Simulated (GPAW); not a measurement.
The system is ZrPbO3.

```
CELL_PARAMETERS angstrom
4.20893 0.00000 0.00000
0.00000 4.20893 0.00000
0.00000 0.00000 4.20893
ATOMIC_POSITIONS crystal
Pb 0.50000 0.50000 0.50000
Zr 0.00000 0.00000 0.00000
O 0.00000 0.50000 0.00000
O 0.00000 0.00000 0.50000
O 0.50000 0.00000 0.00000
```

The cell is a database's computed one.

```yaml
Program: GPAW 26.7.0
Task: relaxation of cell and atoms
Functional: PBEsol
Dispersion: D3(BJ)+ATM
Potentials_or_basis: PAW data sets generated in the run's folder for this functional
Cutoff: 800 eV
Basis: pw
k_mesh: 6 × 6 × 6
Occupations: fermi-dirac, width 0.05 eV
Spin: no spin polarisation
```

At the start: pressure -10.6 GPa; volume 14.91 Å³/atom.

Problem. Where does the relaxation end?

Solution. Over 4 steps the energy falls by 34.8 meV/atom and the volume is 13.91 Å³/atom (-6.7 %); space group Pm-3m (No. 221, to 0.05 Å).

The path:
| step | energy change (eV) | largest force (eV/Å) | pressure (GPa) | volume (Å³) |
| --- | --- | --- | --- | --- |
| 1 | 0.0000 | 0.0000 | -10.60 | 74.56 |
| 2 | -0.0389 | 0.0000 | -9.49 | 73.93 |
| 3 | -0.1726 | 0.0000 | 0.99 | 69.13 |
| 4 | -0.1742 | 0.0000 | -0.07 | 69.55 |

Final structure:
```
Pb Zr O
1.0
     4.11243    0.00000    0.00000
     0.00000    4.11243    0.00000
     0.00000    0.00000    4.11243
Pb Zr O
1 1 3
Direct
  0.50000 0.50000 0.50000
  0.00000 0.00000 0.00000
  0.00000 0.50000 0.00000
  0.00000 0.00000 0.50000
  0.50000 0.00000 0.00000
```

Caveat: the real-space grid changes only in steps as the cell moves.

Time and hardware: the GPAW run behind this (5 atoms in its input) took 3.6 min of wall time on one thread of Arm Neoverse V1. The host was shared with other jobs, which can slow a run.
